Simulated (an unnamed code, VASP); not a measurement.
## TiPt in VASP and in the unnamed code

```
Pt Ti
1.0
     3.14886    0.00000    0.00000
     0.00000    3.14886    0.00000
     0.00000    0.00000    3.14886
Pt Ti
1 1
Direct
  0.00000 0.00000 0.00000
  0.50000 0.50000 0.50000
```

Change from the starting cell: volume scaled by 0.96.

Alike in both runs: task single point; functional PBE; k mesh 8 × 8 × 8; occupations fermi-dirac, width 0.05 eV; no spin polarisation.

|  | VASP | unnamed code |
| --- | --- | --- |
| version | VASP 6.6.1 | unnamed code |
| potentials or method | VASP PAW PBE potentials, release 64 (Pt, Ti_sv) | unnamed-code PAW |
| plane-wave cutoff (eV) | 520 | 420 |
| valence electrons in the cell | 22 | 30 |

```tsv
	VASP	unnamed code	unnamed code less VASP
gap on the k mesh at the Fermi level (eV)	none	none	-
pressure (GPa)	5.6	5.8	+0.26
```

A gap of «none» marks a metal or a gap that the smearing closes. The two sets of potentials don't hold the same shells in valence.

Spin-orbit coupling is left out, which matters for the levels of Pt.

Run times:

- unnamed code: 1.2 s of wall time on 2 threads of an Intel Xeon Platinum 8259CL (Skylake/Cascade Lake), started by `dft run input.yaml --threads 2 --pin off --max-ram 5120MiB --backend cpu --events-out ev --progress --plain --runs-dir out`.

Each time is that of a single run on a shared host, so it is rough. A run may also have computed things that aren't shown. The unnamed code was a development build.
